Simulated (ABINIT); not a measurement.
A run of ABINIT 10.8.3 (patched build):

Contents of run.abi:

```
# Pseudopotentials
pp_dirpath "./"
pseudos "Mg.GGA_PBE-JTH.xml, O.GGA_PBE-JTH.xml"

# Structure
acell 9.1247551303 9.1247551303 9.1247551303
rprim
     1.0000000000     0.0000000000     0.0000000000
     0.0000000000     1.0000000000     0.0000000000
     0.0000000000     0.0000000000     1.0000000000
ntypat 2
znucl 12 8
natom 12
typat 1 1 1 1 2 2 2 2 2 2 2 2
xred
     0.0000000000     0.0000000000     0.0000000000
     0.5000000000     0.0000000000     0.5000000000
     0.5000000000     0.5000000000     0.0000000000
     0.0000000000     0.5000000000     0.5000000000
     0.5894244400     0.9105755600     0.0894244400
     0.9105755600     0.0894244400     0.5894244400
     0.0894244400     0.5894244400     0.9105755600
     0.4105755600     0.4105755600     0.4105755600
     0.5894244400     0.5894244400     0.5894244400
     0.9105755600     0.4105755600     0.0894244400
     0.0894244400     0.9105755600     0.4105755600
     0.4105755600     0.0894244400     0.9105755600

# Plane-wave basis
ecut 23.0
pawecutdg 45.0
pawxcdev 0

# k points
kptopt 1
ngkpt 6 6 6
nshiftk 1
shiftk 0.0 0.0 0.0

# Exchange and correlation
ixc 11

# Bands and occupations
nband 53
occopt 3
tsmear 0.00183747

# SCF cycle
nstep 100
tolvrs 1.0e-9

# Output
iomode 3
prtwf 0
prtden 0
prteig 0
prtebands 0
```

Potentials or basis: JTH PAW PBE v2.0.

Command:

```sh
$ abinit run.abi > log 2>&1
```

Hardware: 1 thread of Arm Neoverse V1 (shared host).

Question: How long does it take, and how much memory?

Answer: Run time: 4.1 min on 1 thread of Arm Neoverse V1, on a shared host, peak memory 0.24 GiB. Counts: scf iterations 13, mpi ranks 1, k points 24, bands 53, plane waves 4022.
